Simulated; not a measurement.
**Ga2Cu: further runs on the relaxed cell**

The task here is to estimate one member of a computed series from the others.

Computed with an electronic-structure code (DFT PBE, scalar-relativistic, plane waves, PAW, unless a step's input says otherwise).

2 further runs of the same task are left out: 2 set aside as unsound or not needed.

### The starting structure

It takes space group P4/mmm (No. 123, tetragonal). The conventional cell has a = 2.860 Å, b = 2.860 Å, c = 5.845 Å, α = 90.00°, β = 90.00°, γ = 90.00°. Around Ga (site symmetry 4mm) lie 5 Ga at 2.54 to 2.86 Å and 4 Cu at 2.61 Å. Around Cu (site symmetry 4/mmm) lie 8 Ga at 2.61 Å and 4 Cu at 2.86 Å.

Structure file:

```
Ga Cu
1.0
     2.85983    0.00000    0.00000
     0.00000    2.85983    0.00000
     0.00000    0.00000    5.84522
Ga Cu
2 1
Direct
  0.50000 0.50000 0.28310
  0.50000 0.50000 0.71690
  0.00000 0.00000 0.00000
```

This cell was relaxed beforehand with the same method: volume 15.94 Å³/atom, gap on the mesh none (metal).

The first run:

Input file input.yaml:

```yaml
crystal:
  lattice:
    - [2.8309424572, 0.0, 0.0]
    - [0.0, 2.8309424572, 0.0]
    - [0.0, 0.0, 5.7861690542]
  atoms:
    - { symbol: Ga, position: [0.5, 0.5, 0.2831033282] }
    - { symbol: Ga, position: [0.5, 0.5, 0.7168966718] }
    - { symbol: Cu, position: [0.0, 0.0, 0.0] }
basis:
  ecutwfc: 420
kpoints:
  mp_grid: { grid: [14, 14, 8] }
hamiltonian:
  xc: pbe
scf:
  occupations: { method: gaussian, width: 0.1 }
output:
  forces: true
  stress: true
  eigenvalues: true
relax:
  adjacent_minimum: "off"
  f_tol: 0.01
  max_steps: 30
  cell: { stress_tol: 0.1, fix: [volume] }
```

Launch:

```
> dft run input.yaml --threads 1 --pin off --max-ram 2560MiB --backend cpu --events-out ev --progress --plain --runs-dir out
```

Among the steps run: Volume × 0.97; Volume × 1.03; The cell scaled to 0.94 of its volume; The cell scaled to 1.06 of its volume; Point at V/V0 = 0.91; The cell scaled to 1.10 of its volume; The cell scaled to 0.88 of its volume.

One table of the session follows, with a row left open; its other results are not shown here.

It belongs to the step «Equation of state». 

| volume (Å³/atom) | energy above the lowest point (meV/atom) | pressure (GPa) |
| --- | --- | --- |
| 14.023 | 70.6 | 13.48 |
| 14.501 | 37.2 | 9.11 |
| 14.979 | ? | ? |
| 15.457 | 3.7 | 2.54 |
| 15.935 | 0.0 | 0.00 |
| 16.413 | 3.2 | -2.09 |
| 16.891 | 12.1 | -3.75 |
| 17.529 | 30.5 | -5.44 |

Q: Estimate the row for volume (Å³/atom) = 14.979 from the others.

Worked estimate for «energy above the lowest point (meV/atom)». A straight line through the neighbours (14.501, 37.2) and (15.457, 3.7) gives 37.2 + (3.7 − 37.2) × (14.979 − 14.501) / (15.457 − 14.501) = 20.5; a parabola fitted to 4 rows on both sides gives 15.5.

As computed: energy above the lowest point (meV/atom): 15.7; pressure (GPa): 5.54. In «energy above the lowest point (meV/atom)» the line misses by +4.8 and the parabola by -0.2.

Wall time of the runs with 3 atoms in the input, where recorded: PBE fixed-volume relaxation (7 runs), 25 to 37 s each on one thread of Intel Xeon 6975P-C (Granite Rapids); PBE cell relaxation, 49 s on one thread of Arm Neoverse V2. This isn't a like-for-like benchmark. The hosts were shared, and the program was a development build.
